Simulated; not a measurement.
Relaxed bulk SiO₂:

```cif
data_structure
_symmetry_space_group_name_H-M 'I-42d'
_symmetry_Int_Tables_number 122
_cell_length_a 5.0267
_cell_length_b 5.0267
_cell_length_c 7.3788
_cell_angle_alpha 90.000
_cell_angle_beta 90.000
_cell_angle_gamma 90.000
_cell_volume 186.45
loop_
_atom_site_label
_atom_site_type_symbol
_atom_site_symmetry_multiplicity
_atom_site_Wyckoff_symbol
_atom_site_fract_x
_atom_site_fract_y
_atom_site_fract_z
_atom_site_occupancy
Si1 Si 4 a 0.00000 0.00000 0.00000 1
O1 O 8 d 0.25000 0.59201 0.37500 1
```

Miller indices refer to the conventional cell of I-42d (No. 122), a = 5.027 Å, b = 5.027 Å, c = 7.379 Å, α = 90.00°, β = 90.00°, γ = 90.00°. The bulk's gap is 5.73 eV.

The (101) slab of 12 planes, 10.9 Å thick with 15 Å of vacuum as cut; outer planes SiO (top) and O (bottom).

The calculation used DFT PBE, scalar-relativistic, plane waves, PAW. Cutoff 420 eV; k points 6×6×1 on the computed 18-atom cell (Γ-centred); Gaussian smearing, width 0.05 eV; no spin polarisation. The cell repeats along c with a dipole correction in the vacuum.

This cut of an insulator is polar or leaves open shells, so the slab is metallic here; real surfaces compensate by reconstruction or adsorbates.

With the atoms at the bulk's places:

For the slab as cut, the surface energy (mean of both faces) is 2.45 J/m², the gap of the slab on the mesh is none (metal or semimetal) and the work function is 4.74 eV (top), 9.33 eV (bottom). The dipole of the slab along +c, per cell is 0.57 e·Å.

Problem. What changes when all atoms relax within this surface cell and its symmetry?

Solution. The energy falls by 0.051 J/m² a face, and the largest move is 0.16 Å.

```yaml
Surface_energy_mean_of_both_faces: 2.39 J/m²
Gap_of_the_slab_on_the_mesh: none (metal or semimetal)
Work_function: 4.59 eV (top), 9.33 eV (bottom)
Dipole_of_the_slab_along_+c_per_cell: 0.59 e·Å
```

```csv
plane (bottom to top),atoms,"spacing to next, bulk (Å)",relaxed (Å),change (%),rumpling (Å)
1,O,1.626,1.669,+2.6,0.000
2,SiO,0.451,0.478,+6.1,0.248
3,O,0.451,0.402,-10.8,0.000
4,SiO,1.626,1.658,+1.9,0.104
5,O,1.626,1.596,-1.9,0.000
6,SiO,0.451,0.499,+10.8,0.162
7,O,0.451,0.419,-7.1,0.000
8,SiO,1.626,1.616,-0.6,0.060
9,O,1.626,1.689,+3.9,0.000
10,SiO,0.451,0.404,-10.4,0.283
11,O,0.451,0.426,-5.4,0.000
12,SiO,,,,0.153
```

The reference crystal is a form of SiO2, which isn't its usual structure.

Wall time of the runs, where recorded: PBE cell relaxation (6 atoms), 17 s on one thread of Arm Neoverse V1; PBE single point (18 atoms), 91 s on 2 threads of Arm Neoverse V2; PBE relaxation (18 atoms), 9.4 min on 2 threads of Arm Neoverse V2. Launch command of the longest: `dft run input.yaml --threads 2 --pin off --max-ram 5120MiB --backend cpu --events-out ev --progress --plain --runs-dir out`. The times give a sense of scale, and aren't a controlled comparison. The hosts were shared, and the program was a development build.
